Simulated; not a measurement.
Runs of the program on LuP. It takes space group Fm-3m (No. 225, cubic). The conventional cell has a = 5.524 Å, b = 5.524 Å, c = 5.524 Å, α = 90.00°, β = 90.00°, γ = 90.00°. Around Lu (site symmetry m-3m) lie 6 P at 2.76 Å. Around P (site symmetry m-3m) lie 6 Lu at 2.76 Å. The cell comes from a database or a generator and needn't be the stable form of this composition.

| task | level | potentials or basis | cell | k mesh | smearing | other keys | gap on the mesh (eV) | pressure (GPa) |
| --- | --- | --- | --- | --- | --- | --- | --- | --- |
| single point | LDA | built-in PAW polarizable | cell strained at random at fixed volume | 6 × 7 × 6 | gaussian 0.01 eV | scf.algorithm = direct_min; scf.n_extra_bands = 2 | - | -6.2 |
| electron localisation function | LDA | built-in PAW | as given | 8 × 8 × 8 | fixed | - | none | -5.9 |
| single point | PBE | built-in PAW | as given | 8 × 8 × 8 | fermi-dirac 0.05 eV | - | none | (a) |
| single point | PBE | built-in PAW | atoms moved at random, drawn with an rms of 0.05 Å | 8 × 8 × 8 | fermi-dirac 0.05 eV | - | none | 0.3 |

Alike in all rows: no spin polarisation; cutoff (eV) 420.

Task: Estimate the missing entries.

Result: (a) 0.1.

Caveats: the PAW data sets come from PBE, with cores solved anew for the run's functional, which leaves a small shift of forces and pressure (some runs).

A k mesh can miss the band edges, and the runs leave out spin-orbit coupling on Lu.

A gap of «none» marks a metal or a gap under the smearing width.

Run times: 4 timed runs behind this (inputs of 2 atoms) took 1.9 to 17 s of wall time each, on one thread of Intel Xeon at 2.3 GHz or Intel Xeon at 2.8 GHz (Skylake/Cascade Lake). Of these: PBE single point (2 runs), 1.9 to 14 s each; LDA single point, 17 s. The times give a sense of scale, and aren't a controlled comparison. The hosts were shared, and the program was a development build.
